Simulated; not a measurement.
A relaxation computed with an electronic-structure code, from input to last step.

```yaml
crystal:
  lattice:
    - [6.5387363124, 0.0, 0.0]
    - [0.0, 6.8472683525, 0.0]
    - [0.0, 0.0, 4.3069830383]
  atoms:
    - { symbol: Ca, position: [0.0, 0.0, 0.0] }
    - { symbol: Ca, position: [0.5, 0.5, 0.5] }
    - { symbol: Br, position: [0.2641340785, 0.3382384125, 0.0] }
    - { symbol: Br, position: [0.7358659215, 0.6617615875, 0.0] }
    - { symbol: Br, position: [0.7641340785, 0.1617615875, 0.5] }
    - { symbol: Br, position: [0.2358659215, 0.8382384125, 0.5] }
basis:
  ecutwfc: 420
kpoints:
  mp_grid: { grid: [4, 4, 6] }
hamiltonian:
  xc: pbe
scf:
  occupations: { method: gaussian, width: 0.02 }
output:
  forces: true
  stress: true
  eigenvalues: true
relax:
  adjacent_minimum: "off"
  f_tol: 0.01
  max_steps: 30
  cell: { stress_tol: 0.1, fix: [volume] }
```

```bash
dft run input.yaml --threads 1 --pin off --max-ram 2560MiB --backend cpu --events-out ev --progress --plain --runs-dir out
```

These are results of an electronic-structure code, DFT PBE, scalar-relativistic, plane waves, PAW, not measurements.

The volume is held at 0.94 times that of the relaxed cell.

Of 5 frames 4 are shown, positions in Å and forces in eV/Å; the SCF threshold varies from step to step. Steps run on the plane waves of an earlier cell, with a Pulay correction in the pressure. The basis is chosen afresh for the last frame, the zero of the energies, and at times for earlier ones too; energy and pressure step there, also at an unchanged geometry.

```xyz
6
Lattice="6.5387 0.0000 0.0000 0.0000 6.8473 0.0000 0.0000 0.0000 4.3070" Properties=species:S:1:pos:R:3:forces:R:3 pbc="T T T" step=1 free_energy_over_end_meV_per_atom=0.95 pressure_GPa=1.57
Ca    0.0000    0.0000    0.0000    0.0000    0.0000    0.0000
Ca    3.2694    3.4236    2.1535    0.0000    0.0000    0.0000
Br    1.7271    2.3160    0.0000   -0.0462   -0.0020    0.0000
Br    4.8116    4.5313    0.0000    0.0462    0.0020    0.0000
Br    4.9965    1.1076    2.1535   -0.0462    0.0020    0.0000
Br    1.5423    5.7396    2.1535    0.0462   -0.0020    0.0000
6
Lattice="6.5260 0.0000 0.0000 0.0000 6.8642 0.0000 0.0000 0.0000 4.3047" Properties=species:S:1:pos:R:3:forces:R:3 pbc="T T T" step=2 free_energy_over_end_meV_per_atom=0.26 pressure_GPa=1.42
Ca    0.0000    0.0000    0.0000    0.0000    0.0000    0.0000
Ca    3.2630    3.4321    2.1524    0.0000    0.0000    0.0000
Br    1.6927    2.3399    0.0000   -0.0063    0.0188    0.0000
Br    4.8333    4.5243    0.0000    0.0063   -0.0188    0.0000
Br    4.9558    1.0922    2.1524   -0.0063   -0.0188    0.0000
Br    1.5703    5.7720    2.1524    0.0063    0.0188    0.0000
6
Lattice="6.5008 0.0000 0.0000 0.0000 6.8777 0.0000 0.0000 0.0000 4.3129" Properties=species:S:1:pos:R:3:forces:R:3 pbc="T T T" step=3 free_energy_over_end_meV_per_atom=0.03 pressure_GPa=1.24
Ca    0.0000    0.0000    0.0000    0.0000    0.0000    0.0000
Ca    3.2504    3.4389    2.1564    0.0000    0.0000    0.0000
Br    1.6524    2.3807    0.0000    0.0119    0.0007    0.0000
Br    4.8484    4.4970    0.0000   -0.0119   -0.0007    0.0000
Br    4.9028    1.0582    2.1564    0.0119   -0.0007    0.0000
Br    1.5980    5.8196    2.1564   -0.0119    0.0007    0.0000
6
Lattice="6.4839 0.0000 0.0000 0.0000 6.9018 0.0000 0.0000 0.0000 4.3091" Properties=species:S:1:pos:R:3:forces:R:3 pbc="T T T" step=5 free_energy_over_end_meV_per_atom=0.00 pressure_GPa=1.27
Ca    0.0000    0.0000    0.0000    0.0000    0.0000    0.0000
Ca    3.2419    3.4509    2.1546    0.0000    0.0000    0.0000
Br    1.6541    2.3793    0.0000    0.0041    0.0020    0.0000
Br    4.8298    4.5225    0.0000   -0.0041   -0.0020    0.0000
Br    4.8960    1.0716    2.1546    0.0041   -0.0020    0.0000
Br    1.5879    5.8302    2.1546   -0.0041    0.0020    0.0000
```

Run time: the PBE fixed-volume relaxation behind this (6 atoms in its input) took 55 s (wall time) on one thread (processor not recorded). The program was a development build.
